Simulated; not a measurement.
## FeNi (P4/mmm) on spinors, without spin–orbit coupling

```
CELL_PARAMETERS angstrom
2.53300 0.00000 0.00000
0.00000 2.53300 0.00000
0.00000 0.00000 3.58200
ATOMIC_POSITIONS crystal
Fe 0.00000 0.00000 0.00000
Ni 0.50000 0.50000 0.50000
```

The geometry is a structure as deposited in COD, held fixed and not relaxed.

Functional, mesh and filling: LDA, 15×15×11 k mesh, Fermi–Dirac smearing of 0.08 eV. PAW means the program on its default frozen-core files; LAPW is all-electron LAPW. Site moments are integrated in spheres about the atoms, whose radii differ between the methods. Start moments of the first PAW run (μB): Fe1 2.6, Ni2 0.7.

The runs use spinors without spin–orbit coupling. In the held states a penalty keeps the direction of every atom that starts with a moment, the untilted ones along z, with sizes free, and the energy is taken at the target. Energies count from the run that starts parallel.

```json
{"state": "parallel moments on spinors", "ΔF PAW (meV/atom)": "0.0", "ΔF LAPW (meV/atom)": "0.0", "largest moment, PAW (μB)": "2.60", "size of M, PAW (μB/cell)": "3.23", "directions kept": "yes"}
{"state": "Ni2 tilted by 45° from z and held", "ΔF PAW (meV/atom)": "+33.1", "ΔF LAPW (meV/atom)": "+33.0", "largest moment, PAW (μB)": "2.60", "size of M, PAW (μB/cell)": "3.02", "directions kept": "yes"}
{"state": "start Fe1↑ Ni2↓ on spinors", "ΔF PAW (meV/atom)": "0.0", "ΔF LAPW (meV/atom)": "0.0", "largest moment, PAW (μB)": "2.60", "size of M, PAW (μB/cell)": "3.23", "directions kept": "no"}
```

For the state «start Fe1↑ Ni2↓ on spinors», by PAW: Site moments (μB): Fe1 (0.00, 0.00, 2.60); Ni2 (0.00, 0.00, 0.67). Cell moment 3.23 μB.

The PAW files were made with PBE; the program remakes their cores once for the run's functional and then keeps them frozen. The runs typed with the search for lower states off end where their start leads. None of this fixes the real material's magnetic order: only patterns that fit the cell were computed, at zero temperature, with a functional that can overstate moments. Left out because they lost a held moment or its direction: PAW, Ni2 tilted by 90° from z and held; PAW, Ni2 tilted by 135° from z and held.

Run times: 6 timed runs behind this (inputs of 2 atoms) took 61 s to 14 min of wall time each (median 4.1 min), on 2 threads of Arm Neoverse V1. Launch command: `dft run input.yaml --threads 2 --pin off --max-ram 4096MiB --backend cpu --events-out ev --progress --plain --runs-dir out`. The hosts were shared with other jobs. The program was a development build.
